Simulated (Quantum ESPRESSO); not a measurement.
Here is a Quantum ESPRESSO 7.5 calculation.

pw.in

```
&CONTROL
  calculation = 'scf'
  prefix = 'pwscf'
  outdir = './tmp'
  pseudo_dir = './pseudo'
  tprnfor = .true.
  tstress = .true.
  disk_io = 'low'
/
&SYSTEM
  ibrav = 0
  nat = 2
  ntyp = 2
  ecutwfc = 45
  ecutrho = 360
  nbnd = 9
  occupations = 'smearing'
  smearing = 'fd'
  degauss = 0.00367493
/
&ELECTRONS
  conv_thr = 4d-10
  electron_maxstep = 120
  mixing_beta = 0.5
/
ATOMIC_SPECIES
Si    28.0850 si_pbe_v1.uspp.F.UPF
C     12.0110 c_pbe_v1.2.uspp.F.UPF
CELL_PARAMETERS bohr
   0.0000000000    4.1177132256    4.1177132256
   4.1177132256    0.0000000000    4.1177132256
   4.1177132256    4.1177132256    0.0000000000
ATOMIC_POSITIONS bohr
Si     0.0000000000    0.0000000000    0.0000000000
C      6.1765698383    6.1765698383    6.1765698383
K_POINTS automatic
8 8 8 1 1 1
```

File scf2.in:

```
&CONTROL
  calculation = 'scf'
  prefix = 'pwscf'
  outdir = './tmp'
  pseudo_dir = './pseudo'
  tprnfor = .true.
  tstress = .true.
  disk_io = 'low'
/
&SYSTEM
  ibrav = 0
  nat = 2
  ntyp = 2
  ecutwfc = 45
  ecutrho = 360
  nbnd = 9
  occupations = 'fixed'
/
&ELECTRONS
  conv_thr = 1d-13
  electron_maxstep = 120
  mixing_beta = 0.5
  startingpot = 'file'
  startingwfc = 'file'
/
ATOMIC_SPECIES
Si    28.0850 si_pbe_v1.uspp.F.UPF
C     12.0110 c_pbe_v1.2.uspp.F.UPF
CELL_PARAMETERS bohr
   0.0000000000    4.1177132256    4.1177132256
   4.1177132256    0.0000000000    4.1177132256
   4.1177132256    4.1177132256    0.0000000000
ATOMIC_POSITIONS bohr
Si     0.0000000000    0.0000000000    0.0000000000
C      6.1765698383    6.1765698383    6.1765698383
K_POINTS automatic
8 8 8 1 1 1
```

ph.in

```
dielectric of SiC
&INPUTPH
  prefix = 'pwscf'
  outdir = './tmp'
  tr2_ph = 1d-18
  fildyn = 'dyn'
  niter_ph = 90
  alpha_mix(1) = 0.7
  epsil = .true.
  trans = .false.
  zeu = .true.
/
0.0000000000 0.0000000000 0.0000000000
```

Potentials or basis: GBRV 1.5 PBE.

Command:

```console
$ OMP_NUM_THREADS=1 pw.x -in pw.in > pw.out
$ OMP_NUM_THREADS=1 pw.x -in scf2.in > scf2.out
$ OMP_NUM_THREADS=1 ph.x -in ph.in > ph.out
```

Problem. Estimate the electronic dielectric tensor (diagonal).

Solution. 6.94.

Problem. Predict the Born charges (mean of the diagonal).

Solution. Si +2.72; C -2.72 e.

Problem. What does it give for the pressure?

Solution. 3.0 GPa.

Born effective charge tensors (e):
atom 1, Si
```
2.72 0.00 0.00
0.00 2.72 0.00
0.00 0.00 2.72
```
atom 2, C
```
-2.72  0.00  0.00
 0.00 -2.72  0.00
 0.00  0.00 -2.72
```

Caveat: the cell is more than 3 GPa from zero pressure, which shifts response properties.

**Experimental background.**

From “Infrared properties of SiC particles”, 1999, arxiv:astro-ph/9903031, for a bulk crystal of SiC: high-frequency dielectric constant 6.49.

Measured high-frequency dielectric constant of SiC: 6.49 (quoted in “Infrared properties of SiC particles”, 1999, arxiv:astro-ph/9903031). This calculation gives 6.94 (+7.0 %).

Cost: the Quantum ESPRESSO run behind this (2 atoms in its input) took 81 s on one thread of Intel Xeon at 2.5 GHz (Skylake/Cascade Lake). The host was shared, so the time is rough.
